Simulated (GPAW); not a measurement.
Input of a GPAW 26.7.0 run:

The input run.py:

```python
from ase import Atoms
from ase.dft.bandgap import bandgap
from ase.io import write
from ase.units import Bohr, GPa
from gpaw import GPAW, PW
from gpaw.elf import elf_from_dft_calculation

atoms = Atoms(['Sb', 'Y'],
              cell=[[0.0, 3.095, 3.095],
                    [3.095, 0.0, 3.095],
                    [3.095, 3.095, 0.0]],
              scaled_positions=[[0.0, 0.0, 0.0],
                                [0.5, 0.5, 0.5]],
              pbc=True)

calc = GPAW(mode=PW(510),
            xc='revPBE',
            kpts={'size': (4, 4, 4), 'gamma': True},
            occupations={'name': 'fermi-dirac', 'width': 0.01},
            nbands=24,
            convergence={'density': 1e-05, 'energy': 1e-05},
            maxiter=150,
            txt='gpaw.txt')
atoms.calc = calc
energy = atoms.get_potential_energy()
forces = atoms.get_forces()
stress = atoms.get_stress()
calc.write('gs.gpw')
write('result.traj', atoms)
print(f'Energy: {energy:.6f} eV')
print('Forces (eV/A):')
print(forces.round(4))
print('Stress (GPa):', (stress / GPa).round(3))
print('Fermi level:', round(calc.get_fermi_level(), 4), 'eV')
print(f'Gap: {bandgap(calc)[0]:.4f} eV, direct: {bandgap(calc, direct=True)[0]:.4f} eV')

# fields on the real-space grid
write('density.cube', atoms, data=calc.get_pseudo_density() * Bohr**3)
write('potential.cube', atoms, data=calc.get_electrostatic_potential())
write('elf.cube', atoms, data=elf_from_dft_calculation(calc).data)
```

Potentials or basis: the program's PAW data sets (release 1.2.1) made for this functional, pw.

The run is started by

```console
$ OMP_NUM_THREADS=1 python run.py
```

(1) Estimate the pressure.

(2) Predict the band gap on the k mesh.

Answers

(1) 1.3 GPa.

(2) none (metal or under the smearing width).

Caveat: the k mesh is coarse (spacing up to 0.44 Å⁻¹), so the values aren't converged; the cutoff is short for stress and forces, so pressures can be off by a GPa or more.

Timing: the GPAW run behind this (2 atoms in its input) took 7.1 s (wall time) on one thread of AMD EPYC 7B13 (Zen 3). The host was shared with other jobs, which can slow a run.
